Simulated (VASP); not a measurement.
# CsI (Fm-3m) in VASP: further runs

One crystal, CsI, is run at these levels: PBEsol; tasks: single point.

Everything below comes from runs of VASP 6.6.1. Logs are shortened: lines on timing, memory, paths and dates and some standing lists are left out, and cuts for length are marked.

## Step 1: The crystal as given

The structure is cubic, space group Fm-3m (No. 225). Conventional cell: a = 7.810 Å, b = 7.810 Å, c = 7.810 Å, α = 90.00°, β = 90.00°, γ = 90.00°. Around Cs (site symmetry m-3m) lie 6 I at 3.91 Å. Around I (site symmetry m-3m) lie 6 Cs at 3.91 Å.

The cell comes from a database or a generator and needn't be the stable form of this composition.

## Step 2: Single point, PBEsol

INCAR reads:

```
PREC     = Accurate       # precision mode
ENCUT    = 460            # plane-wave cutoff, eV
EDIFF    = 1E-6           # SCF threshold, eV
ISMEAR   = 0              # smearing method
SIGMA    = 0.05           # smearing width, eV
LREAL    = F              # projectors in reciprocal space
LASPH    = T              # aspherical terms in the spheres
NELM     = 100            # most SCF steps
ALGO     = Normal         # electronic algorithm
ISIF     = 2              # what is computed and relaxed
LWAVE    = F              # write WAVECAR
LCHARG   = F              # write CHGCAR
GGA      = PS             # functional
ADDGRID  = F
```

KPOINTS reads:

```
regular mesh
0
Gamma
  4 4 4
```

POSCAR reads:

```
CsI
1.0
    0.0000000000      3.9050812520      3.9050812520
    3.9050812520      0.0000000000      3.9050812520
    3.9050812520      3.9050812520      0.0000000000
Cs I
1 1
Direct
    0.0068730000      0.0052240000      0.0037130000
    0.4739350000      0.5114000000      0.5078310000
```

Potentials or basis: VASP PAW PBE potentials, release 64 (Cs_sv, I).

On the command line:

```console
> cat potpaw_PBE.64/Cs_sv/POTCAR potpaw_PBE.64/I/POTCAR > POTCAR
> mpirun -np 1 vasp_std > vasp.out
```

OUTCAR:

```text
PREC = Accurate
   ENCUT = 460
   EDIFF = 1E-6
   ISMEAR = 0
   LREAL = F
   LASPH = T
   NELM = 100
   ISIF = 2
   GGA = PS

 Found     36 irreducible k-points:

 Following reciprocal coordinates:
            Coordinates               Weight
  0.000000  0.000000  0.000000      1.000000
  0.250000  0.000000  0.000000      2.000000
  0.000000  0.250000  0.000000      2.000000
  0.000000  0.000000  0.250000      2.000000
  0.250000  0.250000  0.250000      2.000000
  0.500000  0.000000  0.000000      1.000000
   k-points           NKPTS =     36   k-points in BZ     NKDIM =     36   number of bands    NBANDS=     12
   number of dos      NEDOS =    301   number of ions     NIONS =      2
   total plane-waves  NPLWV =  64000
   dimension x,y,z NGX =    40 NGY =   40 NGZ =   40
   dimension x,y,z NGXF=    80 NGYF=   80 NGZF=   80
   ions per type =               1   1
   NGX,Y,Z   is equivalent  to a cutoff of  12.04, 12.04, 12.04 a.u.
   NGXF,Y,Z  is equivalent  to a cutoff of  24.08, 24.08, 24.08 a.u.
 SYSTEM =  unknown system
   PREC   = accura    normal or accurate (medium, high low for compatibility)
   ISTART =      0    job   : 0-new  1-cont  2-samecut
   ICHARG =      2    charge: 1-file 2-atom 10-const
   ISPIN  =      1    spin polarized calculation?
   LNONCOLLINEAR =      F non collinear calculations
   LSORBIT =      F    spin-orbit coupling
   LASPH  =      T    aspherical Exc in radial PAW
   ENCUT  =  460.0 eV  33.81 Ry    5.81 a.u.   9.66  9.66  9.66*2*pi/ulx,y,z
   NELM   =    100;   NELMIN=  2; NELMDL= -5     # of ELM steps
   EDIFF  = 0.1E-05   stopping-criterion for ELM
   LREAL  =      F    real-space projection
   EDIFFG = 0.1E-04   stopping-criterion for IOM
   NSW    =      0    number of steps for IOM
   IBRION =     -1    ionic relax: 0-MD 1-quasi-New 2-CG
   NFREE  =      0    steps in history (QN), initial steepest desc. (CG)
   ISIF   =      2    stress and relaxation
   ISYM   =      2    0-nonsym 1-usesym 2-fastsym
   POTIM  = 0.5000    time-step for ionic-motion
   TEBEG  =    0.0;   TEEND  =   0.0 temperature during run
   PSTRESS=    0.0 pullay stress
   NELECT =      16.0000    total number of electrons
   NUPDOWN=      -1.0000    fix difference up-down
   EMIN   =  10.00;   EMAX   =-10.00  energy-range for DOS
   EFERMI =   0.00;   METHOD = LEGACY
   ISMEAR =     0;   SIGMA  =   0.05  broadening in eV -4-tet -1-fermi 0-gaus
   EFERMI_NEDOS =   21; number of points for ismear=-14 and -15
   IALGO  =     38    algorithm
   IMIX   =      4    mixing-type and parameters
     AMIX     =   0.40;   BMIX     =  1.00
     AMIX_MAG =   1.60;   BMIX_MAG =  1.00
  volume/ion in A,a.u.               =      59.55       401.87
  Fermi-wavevector in a.u.,A,eV,Ry     =   0.838445  1.584432  9.564767  0.702991
  Thomas-Fermi vector in A             =   1.952501
   LORBIT       =      0    0 simple, 1 ext, 2 COOP (PROOUT), +10 PAW based schemes
   GGA     = PS    functional components
   LHFCALC =     F    Hartree Fock is set to
   AEXX    =    0.0000 exact exchange contribution
   IVDW    =     0    specifies the selected vdW correction
   LEPSILON=     F    determine dielectric tensor
   LRPA    =     F    only Hartree local field effects (RPA)
 non-spin polarized calculation
 Gauss-broadening in eV      SIGMA  =   0.05
  energy-cutoff  :      460.00
  volume of cell :      119.10
 maximum number of plane-waves:      2698
 NGX is ok and might be reduce to    40
   NGX = 19   NGY = 19   NGZ = 19

 number of electron      16.0000000 magnetization

 Free energy of the ion-electron system (eV)
  ---------------------------------------------------
  ext. energy  EPLUGINS =         0.00000000
  ---------------------------------------------------
  free energy    TOTEN  =        -5.74648975 eV

  energy without entropy =       -5.74648975  energy(sigma->0) =       -5.74648975

 E-fermi :  -0.6387     XC(G=0):  -6.8714

 val. band max:       -0.8573605173   @ k =   0.0000   0.0000   0.0000
 cond. band min:       2.9264606708   @ k =   0.0000   0.0000   0.0000
 fundamental gap:      3.7838211882
 Fermi energy:        -0.6386518891

 k-point     1 :       0.0000    0.0000    0.0000
  band No.  band energies     occupation
      1     -20.7921      2.00000
      2     -11.0723      2.00000
      3      -7.5746      2.00000
      4      -7.5724      2.00000
      5      -7.5708      2.00000
      6      -0.8585      2.00000
      7      -0.8576      2.00000
      8      -0.8574      2.00000
      9       2.9265      0.00000
     10       4.7622      0.00000
     11       4.7754      0.00000
     12       4.7934      0.00000

 k-point     2 :       0.2500    0.0000    0.0000
  band No.  band energies     occupation
      1     -20.7884      2.00000
      2     -11.0909      2.00000
      3      -7.5765      2.00000
      4      -7.5749      2.00000
      5      -7.5516      2.00000
      6      -1.2999      2.00000
      7      -1.0318      2.00000
      8      -1.0314      2.00000
      9       3.9708      0.00000
     10       4.8201      0.00000
     11       5.3269      0.00000
     12       5.3325      0.00000

 k-point     3 :       0.0000    0.2500    0.0000
  band No.  band energies     occupation
      1     -20.7883      2.00000
      2     -11.0921      2.00000
      3      -7.5788      2.00000
      4      -7.5750      2.00000
      5      -7.5482      2.00000
      6      -1.3008      2.00000
      7      -1.0291      2.00000
      8      -1.0236      2.00000
      9       3.9750      0.00000
     10       4.7747      0.00000
     11       5.3104      0.00000
     12       5.3253      0.00000

 k-point     4 :       0.0000    0.0000    0.2500
  band No.  band energies     occupation
      1     -20.7883      2.00000
      2     -11.0921      2.00000
      3      -7.5789      2.00000
      4      -7.5750      2.00000
      5      -7.5482      2.00000
      6      -1.3008      2.00000
      7      -1.0290      2.00000
      8      -1.0234      2.00000
      9       3.9750      0.00000
     10       4.7738      0.00000
     11       5.3100      0.00000
     12       5.3252      0.00000

 k-point     5 :       0.2500    0.2500    0.2500
  band No.  band energies     occupation
      1     -20.7883      2.00000
      2     -11.0916      2.00000
      3      -7.5767      2.00000
      4      -7.5762      2.00000
      5      -7.5496      2.00000
      6      -1.3005      2.00000
      7      -1.0301      2.00000
      8      -1.0273      2.00000
      9       3.9729      0.00000
     10       4.7953      0.00000
     11       5.3157      0.00000
     12       5.3304      0.00000

 k-point     6 :       0.5000    0.0000    0.0000
  band No.  band energies     occupation
      1     -20.7846      2.00000
      2     -11.1093      2.00000
      3      -7.5783      2.00000
      4      -7.5765      2.00000
      5      -7.5336      2.00000
      6      -1.6402      2.00000
      7      -1.1890      2.00000
      8      -1.1884      2.00000
      9       4.8966      0.00000
     10       5.4473      0.00000
     11       6.4455      0.00000
     12       6.4664      0.00000

 [... further k-points ...]
[... 5 lines left out ...]
  --------------------------------------------------------------------------------------
  -------------------------------------------------------------------------------------
  Total       -0.3923458     -0.3250796     -0.3357732      0.0048184     -0.0128894      0.0044900
  in kB       -5.2778784     -4.3730054     -4.5168571      0.0648175     -0.1733895      0.0604001
  external PRESSURE =      -4.7225803 kB  Pullay stress =       0.0000000 kB

 VOLUME and BASIS-vectors are now :
 -----------------------------------------------------------------------------
  energy-cutoff  :      460.00
  volume of cell :      119.10
      direct lattice vectors                 reciprocal lattice vectors
     0.000000000  3.905081252  3.905081252    -0.128038309  0.128038309  0.128038309
     3.905081252  0.000000000  3.905081252     0.128038309 -0.128038309  0.128038309
     3.905081252  3.905081252  0.000000000     0.128038309  0.128038309 -0.128038309

 POSITION                                       TOTAL-FORCE (eV/Angst)
 -----------------------------------------------------------------------------------
      0.03490      0.04134      0.04724         0.025009     -0.073405     -0.067650
      3.98018      3.83388      3.84781        -0.025009      0.073405      0.067650
 -----------------------------------------------------------------------------------
    total drift:                                0.000023      0.000013      0.000001

  FREE ENERGIE OF THE ION-ELECTRON SYSTEM (eV)
  ---------------------------------------------------
  free  energy   TOTEN  =        -5.7464897488 eV

  energy  without entropy=       -5.7464897488  energy(sigma->0) =       -5.74648975
```

Wall time 17 s (1 thread of Intel Xeon 6975P-C (Granite Rapids), shared host); peak memory 0.25 GiB.

The run converged, but some of its settings lie outside the range that counts as converged, so its numbers aren't taken as properties of the crystal.

Results:

```yaml
Free_energy: -5.7465 eV
Pressure: -0.5 GPa
Largest_force: 0.103 eV/Å
Band_gap_on_the_k_mesh: 3.78 eV, direct
```

Caveat: the PAW data sets were made with another functional, which shifts forces and pressure a little; spin-orbit coupling is left out, which moves the levels of the heavy elements.

## Step 3: Single point, PBEsol

Changes to INCAR since step 2:

```diff
@@ -4,3 +4,3 @@
 ISMEAR   = 0              # smearing method
-SIGMA    = 0.05           # smearing width, eV
+SIGMA    = 0.5            # smearing width, eV
 LREAL    = F              # projectors in reciprocal space
```

KPOINTS is that of step 2.

POSCAR reads:

```
CsI
1.0
    0.0000000000      3.9050812520      3.9050812520
    3.9050812520      0.0000000000      3.9050812520
    3.9050812520      3.9050812520      0.0000000000
Cs I
1 1
Direct
    0.0000000000      0.0000000000      0.0000000000
    0.5000000000      0.5000000000      0.5000000000
```

Potentials or basis: VASP PAW PBE potentials, release 64 (Cs_sv, I).

On the command line:

```console
> cat potpaw_PBE.64/Cs_sv/POTCAR potpaw_PBE.64/I/POTCAR > POTCAR
> mpirun -np 1 vasp_std > vasp.out
```

Run time: 6.3 s. Hardware: 1 thread of Intel Xeon 6975P-C (Granite Rapids), shared host; peak memory 0.23 GiB.

These settings aren't checked as converged: the numbers below hold their error.

What came out:

```yaml
Free_energy: -5.7546 eV
Pressure: -0.5 GPa
Band_gap_on_the_k_mesh: 3.78 eV, direct
```

Caveat: the PAW data sets were made with another functional, which shifts forces and pressure a little; spin-orbit coupling is left out, which moves the levels of the heavy elements.

## Step 4: Single point, PBEsol

INCAR is that of step 3.

KPOINTS is that of step 3.

POSCAR reads:

```
CsI
1.0
    0.0000000000      3.9050812520      3.9050812520
    3.9050812520      0.0000000000      3.9050812520
    3.9050812520      3.9050812520      0.0000000000
Cs I
1 1
Direct
    0.0068730000      0.0052240000      0.0037130000
    0.4739350000      0.5114000000      0.5078310000
```

Potentials or basis: VASP PAW PBE potentials, release 64 (Cs_sv, I).

On the command line:

```console
> cat potpaw_PBE.64/Cs_sv/POTCAR potpaw_PBE.64/I/POTCAR > POTCAR
> mpirun -np 1 vasp_std > vasp.out
```

OUTCAR:

```text
PREC = Accurate
   ENCUT = 460
   EDIFF = 1E-6
   ISMEAR = 0
   LREAL = F
   LASPH = T
   NELM = 100
   ISIF = 2
   GGA = PS

 Found     36 irreducible k-points:

 Following reciprocal coordinates:
            Coordinates               Weight
  0.000000  0.000000  0.000000      1.000000
  0.250000  0.000000  0.000000      2.000000
  0.000000  0.250000  0.000000      2.000000
  0.000000  0.000000  0.250000      2.000000
  0.250000  0.250000  0.250000      2.000000
  0.500000  0.000000  0.000000      1.000000
   k-points           NKPTS =     36   k-points in BZ     NKDIM =     36   number of bands    NBANDS=     12
   number of dos      NEDOS =    301   number of ions     NIONS =      2
   total plane-waves  NPLWV =  64000
   dimension x,y,z NGX =    40 NGY =   40 NGZ =   40
   dimension x,y,z NGXF=    80 NGYF=   80 NGZF=   80
   ions per type =               1   1
   NGX,Y,Z   is equivalent  to a cutoff of  12.04, 12.04, 12.04 a.u.
   NGXF,Y,Z  is equivalent  to a cutoff of  24.08, 24.08, 24.08 a.u.
 SYSTEM =  unknown system
   PREC   = accura    normal or accurate (medium, high low for compatibility)
   ISTART =      0    job   : 0-new  1-cont  2-samecut
   ICHARG =      2    charge: 1-file 2-atom 10-const
   ISPIN  =      1    spin polarized calculation?
   LNONCOLLINEAR =      F non collinear calculations
[... 60 lines left out ...]

 k-point     1 :       0.0000    0.0000    0.0000
  band No.  band energies     occupation
      1     -20.7921      2.00000
      2     -11.0723      2.00000
      3      -7.5746      2.00000
      4      -7.5724      2.00000
      5      -7.5708      2.00000
      6      -0.8585      2.00000
      7      -0.8576      2.00000
      8      -0.8574      2.00000
      9       2.9265      0.00000
     10       4.7622      0.00000
     11       4.7754      0.00000
     12       4.7934      0.00000
[... 61 lines left out ...]
 k-point     6 :       0.5000    0.0000    0.0000
  band No.  band energies     occupation
      1     -20.7846      2.00000
      2     -11.1093      2.00000
      3      -7.5783      2.00000
      4      -7.5765      2.00000
      5      -7.5336      2.00000
      6      -1.6402      2.00000
      7      -1.1890      2.00000
      8      -1.1884      2.00000
      9       4.8966      0.00000
     10       5.4473      0.00000
     11       6.4455      0.00000
     12       6.4664      0.00000

 [... further k-points ...]
[... 5 lines left out ...]
  --------------------------------------------------------------------------------------
  -------------------------------------------------------------------------------------
  Total       -0.3923458     -0.3250796     -0.3357731      0.0048184     -0.0128894      0.0044900
  in kB       -5.2778784     -4.3730056     -4.5168567      0.0648173     -0.1733896      0.0603998
  external PRESSURE =      -4.7225803 kB  Pullay stress =       0.0000000 kB

 VOLUME and BASIS-vectors are now :
 -----------------------------------------------------------------------------
  energy-cutoff  :      460.00
  volume of cell :      119.10
      direct lattice vectors                 reciprocal lattice vectors
     0.000000000  3.905081252  3.905081252    -0.128038309  0.128038309  0.128038309
     3.905081252  0.000000000  3.905081252     0.128038309 -0.128038309  0.128038309
     3.905081252  3.905081252  0.000000000     0.128038309  0.128038309 -0.128038309

 POSITION                                       TOTAL-FORCE (eV/Angst)
 -----------------------------------------------------------------------------------
      0.03490      0.04134      0.04724         0.025009     -0.073405     -0.067650
      3.98018      3.83388      3.84781        -0.025009      0.073405      0.067650
 -----------------------------------------------------------------------------------
    total drift:                                0.000023      0.000013      0.000001

  FREE ENERGIE OF THE ION-ELECTRON SYSTEM (eV)
  ---------------------------------------------------
  free  energy   TOTEN  =        -5.7464897493 eV

  energy  without entropy=       -5.7464897315  energy(sigma->0) =       -5.74648974
```

stdout:

```text
POSCAR found type information on POSCAR CsI
 POSCAR found :  2 types and       2 ions
 scaLAPACK will be used
 -----------------------------------------------------------------------------
|                                                                             |
|                                                                             |
|     You enforced a specific xc type in the INCAR file but a different       |
|     I HOPE YOU KNOW WHAT YOU ARE DOING!                                     |
|                                                                             |
 -----------------------------------------------------------------------------

 LDA part: xc-table for (Slater+PW92), standard interpolation
 POSCAR, INCAR and KPOINTS ok, starting setup
 FFT: planning ... GRIDC
 FFT: planning ... GRID_SOFT
 FFT: planning ... GRID
 WAVECAR not read
 entering main loop
```

It took 17 s on 1 thread of Intel Xeon 6975P-C (Granite Rapids), shared host; peak memory 0.25 GiB.

The run converged, but some of its settings lie outside the range that counts as converged, so its numbers aren't taken as properties of the crystal.

Results:

| Quantity | Value |
| --- | --- |
| Free energy | -5.7465 eV |
| Pressure | -0.5 GPa |
| Largest force | 0.103 eV/Å |
| Band gap on the k mesh | 3.78 eV, direct |

Caveat: the PAW data sets were made with another functional, which shifts forces and pressure a little; spin-orbit coupling is left out, which moves the levels of the heavy elements.

## Step 5: Single point, PBEsol

Changes to INCAR since step 4:

```diff
@@ -4,3 +4,3 @@
 ISMEAR   = 0              # smearing method
-SIGMA    = 0.5            # smearing width, eV
+SIGMA    = 0.2            # smearing width, eV
 LREAL    = F              # projectors in reciprocal space
```

KPOINTS is that of step 4.

POSCAR reads:

```
CsI
1.0
    0.0000000000      3.9050812520      3.9050812520
    3.9050812520      0.0000000000      3.9050812520
    3.9050812520      3.9050812520      0.0000000000
Cs I
1 1
Direct
    0.0000000000      0.0000000000      0.0000000000
    0.5000000000      0.5000000000      0.5000000000
```

On the command line:

```console
> cat potpaw_PBE.64/Cs_sv/POTCAR potpaw_PBE.64/I/POTCAR > POTCAR
> mpirun -np 1 vasp_std > vasp.out
```

Wall time 6.2 s (1 thread of Intel Xeon 6975P-C (Granite Rapids), shared host); peak memory 0.23 GiB.

These settings aren't checked as converged: the numbers below hold their error.

What came out:

```
Free energy            : -5.7546 eV
Pressure               : -0.5 GPa
Band gap on the k mesh : 3.78 eV, direct
```

Caveat: the PAW data sets were made with another functional, which shifts forces and pressure a little; spin-orbit coupling is left out, which moves the levels of the heavy elements.
